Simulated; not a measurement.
**MgZn7O8 — ⁶⁷Zn NMR of the central transition**

Cell: a Materials Project structure (computed, not necessarily an observed phase), taken as it stands.

```cif
data_MgZn7O8
_symmetry_space_group_name_H-M 'P3m1'
_symmetry_Int_Tables_number 156
_cell_length_a 6.4904
_cell_length_b 6.4904
_cell_length_c 5.2022
_cell_angle_alpha 90.000
_cell_angle_beta 90.000
_cell_angle_gamma 120.000
loop_
_atom_site_label
_atom_site_type_symbol
_atom_site_symmetry_multiplicity
_atom_site_Wyckoff_symbol
_atom_site_fract_x
_atom_site_fract_y
_atom_site_fract_z
Mg Mg 1 a 0.0000 0.0000 0.4994
Zn2 Zn 3 d 0.4992 0.9984 0.4976
Zn3 Zn 3 d 0.1667 0.8333 0.0003
Zn8 Zn 1 c 0.6667 0.3333 0.9983
O9 O 1 a 0.0000 0.0000 0.8787
O10 O 1 c 0.6667 0.3333 0.3801
O11 O 3 d 0.0004 0.5002 0.8796
O14 O 3 d 0.1657 0.8343 0.3810
```

One atom of each set is listed.

Computed with an electronic-structure code: DFT, PBE, plane waves and PAW, scalar-relativistic, 420 eV cutoff, Γ-centred 4×4×5 k-points, Fermi–Dirac smearing 0.02 eV.

⁶⁷Zn has I = 5/2 and Q = 122.0 mb (Pyykkö 2018); at 14.1 T its Larmor frequency is ν₀ = 37.6 MHz. Only the quadrupole interaction is simulated: positions count from each site's isotropic chemical shift, and J coupling is left out, as are shift anisotropy and dipolar coupling, which fast spinning averages.

Task: What does the ⁶⁷Zn spectrum (fast magic-angle spinning) show for each site?

Result: 

```json
{"site": "Zn2", "first shell": "4 O at 1.97–1.99 Å; also 1 O at 3.22 Å", "C_Q (MHz)": "2.48", "η": "0.68", "P_Q (MHz)": "2.67", "δ_QIS (ppm)": "-30.1", "breadth (kHz)": "2.61"}
{"site": "Zn3", "first shell": "4 O at 1.97–1.98 Å; also 1 O at 3.22 Å", "C_Q (MHz)": "0.975", "η": "0.10", "P_Q (MHz)": "0.976", "δ_QIS (ppm)": "-4.04", "breadth (kHz)": "0.336"}
{"site": "Zn8", "first shell": "4 O at 1.97–1.99 Å; also 1 O at 3.22 Å", "C_Q (MHz)": "1.78", "η": "0.00", "P_Q (MHz)": "1.78", "δ_QIS (ppm)": "-13.5", "breadth (kHz)": "1.09"}
```

δ_QIS = −(ν_Q²/30ν₀²)[I(I+1) − 3/4](1 + η²/3) × 10⁶ ppm with ν_Q = 3|C_Q|/[2I(2I−1)]; it falls as 1/B₀² in ppm, and the breadth as 1/B₀ in kHz.

An axis of threefold or higher order runs through Zn8, so V_zz lies along it and η is zero.

At this cell the PBE pressure is 5 GPa, so with PBE the cell would grow if it were relaxed. The entry's cell may itself be off.

Hardware: 1 thread of Intel Xeon 6975P-C (Granite Rapids) (x86_64; 16 cores open to the job, memory cap 2.5 GiB, no GPU), a shared host with a load of 0.3 a core. Wall time 18 s, CPU time 18 s, peak memory 0.64 GiB.
